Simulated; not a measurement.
## Ti3Nb under changes of volume

One of the cells (17.655 Å³/atom); the others are scaled copies at fixed shape and fractional positions:

```
CELL_PARAMETERS angstrom
4.13343 0.00000 0.00000
0.00000 4.13343 0.00000
0.00000 0.00000 4.13343
ATOMIC_POSITIONS crystal
Nb 0.00000 0.00000 0.00000
Ti 0.50000 0.50000 0.00000
Ti 0.50000 0.00000 0.50000
Ti 0.00000 0.50000 0.50000
```

The cell comes from a database or a generator and needn't be the stable form of this composition.

| Quantity | Value |
| --- | --- |
| Program | unnamed code |
| Functional | LDA |
| Potentials or basis | built-in PAW |
| Cutoff | 420 eV (not typed: the program's choice for these potentials) |
| k mesh | 7 × 7 × 7 |
| Occupations | fermi-dirac, width 0.05 eV |
| Spin | no spin polarisation |

```tsv
volume (Å³/atom)	energy over the lowest point (meV/atom)	pressure (GPa)
16.596	0.00	-2.0
16.949	7.62	-4.6
17.302	20.83	-7.0
17.655	39.07	-9.2
18.008	?	?
18.361	88.78	-13.0
18.715	119.40	-14.6
```

Question: What does the run at 18.008 Å³/atom give?

Answer: Energy over the lowest point 61.88 meV/atom; pressure -11.2 GPa.

Worked out: A Birch-Murnaghan fit of order 3 (a polynomial in V^(-2/3)) to the other rows has its minimum at 16.35 Å³/atom, just outside them, with B0 = V·E''(V) = 141 GPa and B' = 3.9. It gives 61.89 meV/atom at 18.008 Å³/atom, against the run's 61.88, and -dE/dV = -11.3 GPa, against -11.2.

Energies are extrapolated to zero smearing.

Caveats: the PAW data sets come from PBE, with cores solved anew for the run's functional, which leaves a small shift of forces and pressure.

Cost: 7 timed runs behind this (LDA single point; inputs of 4 atoms) took 1.5 to 2.1 s of wall time each (median 1.6 s), on 2 threads of Intel Xeon Platinum 8375C (Ice Lake). Launch command: `dft run input.yaml --threads 2 --pin off --max-ram 5632MiB --backend cpu --events-out ev --progress --plain --runs-dir out`. The hosts were shared, and the program was a development build.
